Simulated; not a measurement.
# InGaAs2: tests of the settings

An exercise on one series of results from a longer session: the logs are not shown, and one member is left open.

Computed with an electronic-structure code (DFT PBE, scalar-relativistic, plane waves, PAW, unless a step's input says otherwise).

## The starting structure

Symmetry: R3m, No. 160, trigonal system. The conventional cell has a = 4.229 Å, b = 4.229 Å, c = 20.702 Å, α = 90.00°, β = 90.00°, γ = 120.00°. In (site symmetry 3m) has 4 As at 2.62 to 2.68 Å as nearest neighbours. Ga (site symmetry 3m) is surrounded by 4 As at 2.48 to 2.56 Å. As (site symmetry 3m) has 1 Ga at 2.48 Å and 3 In at 2.62 Å as nearest neighbours. Around As (site symmetry 3m) lie 3 Ga at 2.56 Å and 1 In at 2.68 Å.

As a file:

```xyz
4
Lattice="2.1144 1.2208 6.9005 -2.1144 1.2208 6.9005 0.0000 -2.4415 6.9005" Properties=species:S:1:pos:R:3 pbc="T T T"
In    0.0000    0.0000   12.9355
Ga    0.0000    0.0000    2.5833
As    0.0000    0.0000    0.0983
As    0.0000    0.0000   10.2598
```

Source of the structure: the Materials Project (structure only). It is taken as it stands there.

## The base run, which the others are set against

input.yaml

```yaml
crystal:
  lattice:
    - [2.1144150349, 1.2207580896, 6.9005105933]
    - [-2.1144150349, 1.2207580896, 6.9005105933]
    - [0.0, -2.4415161791, 6.9005105933]
  atoms:
    - { symbol: In, position: [0.624858, 0.624858, 0.624858] }
    - { symbol: Ga, position: [0.124789, 0.124789, 0.124789] }
    - { symbol: As, position: [0.00475, 0.00475, 0.00475] }
    - { symbol: As, position: [0.495604, 0.495604, 0.495604] }
basis:
  ecutwfc: 420
kpoints:
  mp_grid: { grid: [12, 12, 12] }
hamiltonian:
  xc: pbe
scf:
  occupations: { method: gaussian, width: 0.1 }
output:
  forces: true
  stress: true
  eigenvalues: true
  populations: true
```

It was run beforehand and gave: -4773.5535 eV/atom at zero smearing, pressure -0.09 GPa, largest force 0.058 eV/Å, no gap on the mesh, in 8 SCF cycles and 84 s.

Set-up of the first run:

input.yaml

```yaml
crystal:
  lattice:
    - [2.1144150349, 1.2207580896, 6.9005105933]
    - [-2.1144150349, 1.2207580896, 6.9005105933]
    - [0.0, -2.4415161791, 6.9005105933]
  atoms:
    - { symbol: In, position: [0.624858, 0.624858, 0.624858] }
    - { symbol: Ga, position: [0.124789, 0.124789, 0.124789] }
    - { symbol: As, position: [0.00475, 0.00475, 0.00475] }
    - { symbol: As, position: [0.495604, 0.495604, 0.495604] }
basis:
  ecutwfc: 420
kpoints:
  mp_grid: { grid: [1, 1, 1] }
hamiltonian:
  xc: pbe
scf:
  occupations: { method: gaussian, width: 0.1 }
output:
  forces: true
  stress: true
  eigenvalues: true
```

On the command line:

```console
$ dft run input.yaml --threads 1 --pin off --max-ram 2560MiB --backend cpu --events-out ev --progress --plain --runs-dir out
```

Steps of the session up to this table: K-point mesh: 1×1×1; K-point mesh set to 3×3×3; K-point mesh set to 6×6×6; K-point mesh: 18×18×18.

One of the session's tables, all rows but one given; the rest of the session is left out.

```
    mesh  ΔE (meV/atom)  pressure (GPa)  largest change of a force component (eV/Å)
   1×1×1           4132           35.86                                       3.261
   3×3×3            120            0.83                                       0.135
   6×6×6              ?               ?                                           ?
12×12×12           0.10           -0.09                                       0.002
18×18×18           0.00           -0.09                                       0.000
```

Q: Estimate the row for 6×6×6 from the others.

As computed: ΔE (meV/atom): 5.10; pressure (GPa): -0.06; largest change of a force component (eV/Å): 0.014. In the column «ΔE (meV/atom)» it lies between 12×12×12 (0.10) and 3×3×3 (120).

Cost: 6 of the runs behind this (PBE single point; inputs of 4 atoms) needed 1.8 s to 3.3 min of wall time each (median 11 s), on one thread of Arm Neoverse V1. The hosts were shared, so the times are rough. The program was a development build.
